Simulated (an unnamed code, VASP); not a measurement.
# SiRu: VASP beside the unnamed code

```
Ru Si
1.0
     2.91612    0.00000    0.00000
     0.00000    2.91612    0.00000
     0.00000    0.00000    2.91612
Ru Si
1 1
Direct
  0.00000 0.00000 0.00000
  0.50000 0.50000 0.50000
```

The cell comes from a database or a generator and needn't be the stable form of this composition.

Alike in both runs: task band structure; functional PBE; k mesh 7 × 7 × 7; occupations fermi-dirac, width 0.05 eV; no spin polarisation.

```csv
,VASP,unnamed code
version,VASP 6.6.1,unnamed code
potentials or method,"VASP PAW PBE potentials, release 64 (Ru_pv, Si)",unnamed-code PAW
plane-wave cutoff (eV),520,420
valence electrons in the cell,18,20
```

VASP gave:

```
gap on the k mesh at the Fermi level (eV) : none
pressure (GPa)                            : 6.8
```

Which values does the unnamed code return?

gap on the k mesh at the Fermi level (eV): none; pressure (GPa): 6.7.

A gap of «none» marks a metal or a gap that the smearing closes. The two sets of potentials don't hold the same shells in valence.

Run times:

- unnamed code: 0.7 s of wall time on 2 threads of an Arm Neoverse V2, started by `dft run input.yaml --threads 2 --pin off --max-ram 5632MiB --backend cpu --events-out ev --progress --plain --runs-dir out`.

Each time is that of a single run on a host shared with other jobs, which can slow it. A run may also have computed things that aren't shown. The unnamed code was a development build.
